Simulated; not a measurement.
Crystal: LaS.

```
CELL_PARAMETERS angstrom
0.00000 2.92700 2.92700
2.92700 0.00000 2.92700
2.92700 2.92700 0.00000
ATOMIC_POSITIONS crystal
La 0.00000 0.00000 0.00000
S 0.50000 0.50000 0.50000
```

| Item | Value |
| --- | --- |
| Program | unnamed code |
| Task | relaxation of cell and atoms |
| Functional | PBEsol |
| Dispersion | D4 |
| Potentials or basis | built-in PAW |
| Cutoff | 420 eV (not typed: the program's choice for these potentials) |
| k mesh | 8 × 8 × 8 |
| Occupations | fermi-dirac, width 0.05 eV |
| Spin | no spin polarisation |

At the start: volume 25.08 Å³/atom.

Problem. How do energy, volume and symmetry change on relaxing?

Solution. It ends after 4 steps and the volume is 24.06 Å³/atom (-4.1 %); space group Fm-3m (No. 225, to 0.05 Å).

The path:
```
step  energy change (eV)  largest force (eV/Å)  volume (Å³)
   1              0.0000                0.0000        50.15
   2             -0.0228                0.0000        48.32
   3             -0.0230                0.0000        48.12
   4             -0.0229                0.0000        48.12
```

Final structure:
```xyz
2
Lattice="0.0000 2.8869 2.8869 2.8869 0.0000 2.8869 2.8869 2.8869 0.0000" Properties=species:S:1:pos:R:3 pbc="T T T"
La    0.0000    0.0000    0.0000
S     2.8869    2.8869    2.8869
```

Caveat: the plane-wave basis is chosen anew once the cell has moved, so the energies of steps on either side of that aren't comparable; pairwise dispersion overbinds metals, which lowers pressure and volume; the PAW data sets come from PBE, with cores solved anew for the run's functional, which leaves a small shift of forces and pressure.

Time and hardware: the PBEsol+D4 cell relaxation behind this (2 atoms in its input) took 4.4 s (wall time) on 2 threads of Arm Neoverse V1, with a peak memory of 0.33 GiB. The command was `dft run input.yaml --threads 2 --pin off --max-ram 5632MiB --backend cpu --events-out ev --progress --plain --runs-dir out`. The host was shared, so the time is rough. The program was a development build.
